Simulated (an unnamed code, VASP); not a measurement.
## Two plane-wave programs on AlP

```
Al P
1.0
     3.86348    0.00000    0.00000
    -1.93174    3.34587    0.00000
     0.00000    0.00000    6.34144
Al P
2 2
Direct
  0.33333 0.66667 0.00007
  0.66667 0.33333 0.50007
  0.33333 0.66667 0.37493
  0.66667 0.33333 0.87493
```

Measurements of this composition are mostly on another form, of space group No. 216.

Alike in both runs: task single point; functional PBE; k mesh 6 × 6 × 4; occupations gaussian, width 0.1 eV; no spin polarisation.

|  | VASP | unnamed code |
| --- | --- | --- |
| version | VASP 6.6.1 | unnamed code |
| potentials or method | VASP PAW PBE potentials, release 64 (Al, P) | scalar-relativistic, plane waves, PAW |
| plane-wave cutoff (eV) | 520 | 420 |
| valence electrons in the cell | 16 | 16 |

|  | VASP | unnamed code | unnamed code less VASP |
| --- | --- | --- | --- |
| gap on the k mesh at the Fermi level (eV) | 1.94 | 1.94 | +0.003 |
| least direct gap on the mesh (eV) | 2.41 | 2.41 | +0.003 |
| pressure (GPa) | 1.5 | 1.6 | +0.11 |

A k mesh can miss the band edges. As with any semilocal functional, this PBE gap is likely too small.

Run times:

- unnamed code: 0.6 s of wall time on 4 threads of an Intel Xeon Platinum 8559C (Emerald Rapids), started by `dft run input.yaml --threads 4 --pin off --max-ram 8192MiB --backend cpu --events-out ev --progress --plain --runs-dir out`.

Each run was timed once on a shared host, so it is rough. A run may also have computed things that aren't shown. The unnamed code was a development build.
